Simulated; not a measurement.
**CuPd (Skaergaardite): the effect of functional**

CuPd (Skaergaardite):

```xyz
2
Lattice="2.9476 0.0000 0.0000 0.0000 2.9476 0.0000 0.0000 0.0000 2.9476" Properties=species:S:1:pos:R:3 pbc="T T T"
Pd    1.4738    1.4738    1.4738
Cu    0.0000    0.0000    0.0000
```

The cell isn't the ideal one: volume scaled by 0.96.

Alike in all runs:

```yaml
Program: an electronic-structure code
Task: single point
Potentials_or_basis: all-electron LAPW, scalar-relativistic
Cutoff: 305 eV (chosen from the basis error)
Basis_error_allowed: 0.001 eV/atom
k_mesh: 9 × 9 × 9
Occupations: fermi-dirac, width 0.05 eV
Spin: no spin polarisation
```

```tsv
functional	pressure (GPa)
LDA	-3.6
PBEsol	2.8
r2SCAN	?
```

Q: What does the run with functional r2SCAN give?

A: Pressure 6.2 GPa.

Cost: 3 timed runs behind this (inputs of 2 atoms) took 6.9 to 8.8 s of wall time each, on one thread of Intel Xeon 6975P-C (Granite Rapids). The hosts were shared with other jobs. The program was a development build.
